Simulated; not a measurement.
# E(M) for TaRu (P4/mmm)

The source of the geometry is a structure as deposited in COD; atoms and cell stay fixed.

Functional, mesh and filling: PBE, 11×11×10 k mesh, Fermi–Dirac smearing of 0.1 eV. PAW means the program on its default frozen-core files; LAPW is all-electron LAPW. Site moments are integrated in spheres about the atoms, whose radii differ between the methods.

The reference run was typed so:

```yaml
crystal:
  lattice:
    - [3.053, 0.0, 0.0]
    - [0.0, 3.053, 0.0]
    - [0.0, 0.0, 3.389]
  atoms:
    - { symbol: Ta, position: [0.5, 0.5, 0.5], spin: 0.6 }
    - { symbol: Ru, position: [0.0, 0.0, 0.0], spin: 1.5 }
magnetization:
  spin_polarized: true
kpoints:
  mp_grid: { grid: [11, 11, 10] }
scf:
  occupations: { method: fermi_dirac, width: 0.1 }
  lower_state_search: "off"
hamiltonian:
  xc: pbe
  pseudopotentials: { kind: paw }
output:
  forces: true
  stress: true
  eigenvalues: true
  populations: true
  dos: { projected: true, de: 0.1, e_range: [-8, 5] }
  write_density: true
  write_potential: true
  elf: true
  volumetric_format: npy
```

Command: `dft run input.yaml --threads 1 --pin off --max-ram 3072MiB --backend cpu --events-out ev --progress --plain --runs-dir out`

The input for «total moment held at 2.8 μB» by PAW differs from it in these lines, output keys apart:

```diff
-    - { symbol: Ta, position: [0.5, 0.5, 0.5], spin: 0.6 }
-    - { symbol: Ru, position: [0.0, 0.0, 0.0], spin: 1.5 }
+    - { symbol: Ta, position: [0.5, 0.5, 0.5], spin: 1.4 }
+    - { symbol: Ru, position: [0.0, 0.0, 0.0], spin: 1.4 }
+  initial_magnetization: 2.8
+  spin_locking: { lock_magnetization: hard }
```

The input for «total moment held at 0.4 μB» by LAPW differs from it in these lines, output keys apart:

```diff
-    - { symbol: Ta, position: [0.5, 0.5, 0.5], spin: 0.6 }
-    - { symbol: Ru, position: [0.0, 0.0, 0.0], spin: 1.5 }
+    - { symbol: Ta, position: [0.5, 0.5, 0.5], spin: 0.2 }
+    - { symbol: Ru, position: [0.0, 0.0, 0.0], spin: 0.2 }
+  initial_magnetization: 0.4
+  spin_locking: { lock_magnetization: hard }
-  pseudopotentials: { kind: paw }
+  pseudopotentials: { kind: all_electron, lapw: { basis_error: 0.001 } }
```

The total moment M of the cell is held by giving each spin its own Fermi level. Half their difference over μB is the field that would hold M, so μB·B = dF/dM. Energies count from each method's free run. The held moment starts spread evenly over Ta1, Ru2.

The free PAW run: The moments died out: the run ends unmagnetised.

```
M (μB/cell)  ΔF PAW (meV/cell)  ΔF LAPW (meV/cell)  B, PAW (T)  largest site moment, PAW (μB)  pressure, PAW (GPa)
       0.00                0.0                   –           –                           0.00                  3.4
       0.20               +5.5                +5.4        +961                           0.10                  3.4
       0.40              +22.9               +22.7       +2084                           0.19                  3.5
       0.70              +76.6               +76.1       +4172                           0.33                  3.9
       1.00             +171.0              +170.1           ?                           0.47                  4.6
       1.50             +475.4                   –      +13323                           0.72                  6.7
       2.00             +912.8              +910.0           ?                           1.00                  9.8
       2.80            +1799.1                   –      +21246                           1.39                 16.3
```

Question: Give the missing entry: row "2.00", column "B, PAW (T)".

Answer: +16789.

Question: What belongs in the row "1.00", column "B, PAW (T)"?

Answer: +6937.

Question: The unpolarised density of states at the Fermi level, averaged over the smearing, is 2.05 states/eV per cell. What Stoner enhancement follows from the smallest held moment?

Answer: S = M/(μB·B·N) = 0.20/(0.0556 eV × 2.05/eV) ≈ 1.8, so I·N/2 ≈ 0.43; the Stoner criterion for ferromagnetism asks for 1. On this mesh S is a rough figure.

Question: Fit ΔF = E₀ + a₂M² + a₄M⁴ to the PAW points up to M = 1.00 μB, leaving out M = 0.20. What does the fit give, and how well does it predict the point left out?

Answer: E₀ = -0.2 meV, a₂ = +142.01 meV/μB², a₄ = +29.234 meV/μB⁴, with a worst miss of 0.4 meV. At M = 0.20 it gives +5.5 meV against the computed +5.5. Since a₂ > 0 the fit has its minimum at M = 0.

Separate runs put a uniform field on the spins (g = 2):

```csv
field (T),M PAW (μB/cell),M LAPW (μB/cell)
300,0.064,0.065
600,0.127,0.128
```

The runs typed with the search for lower states off end where their start leads. Spin–orbit coupling is left out although heavy atoms are present. These are results for the start and cell typed. The real compound can order otherwise, in a larger cell, or not at all, since semilocal functionals at zero temperature often overstate magnetism.

Cost: 20 timed runs behind this (inputs of 2 atoms) took 4.7 s to 3.2 min of wall time each (median 18 s), on one thread of Arm Neoverse V1. The hosts were shared with other jobs. The program was a development build.
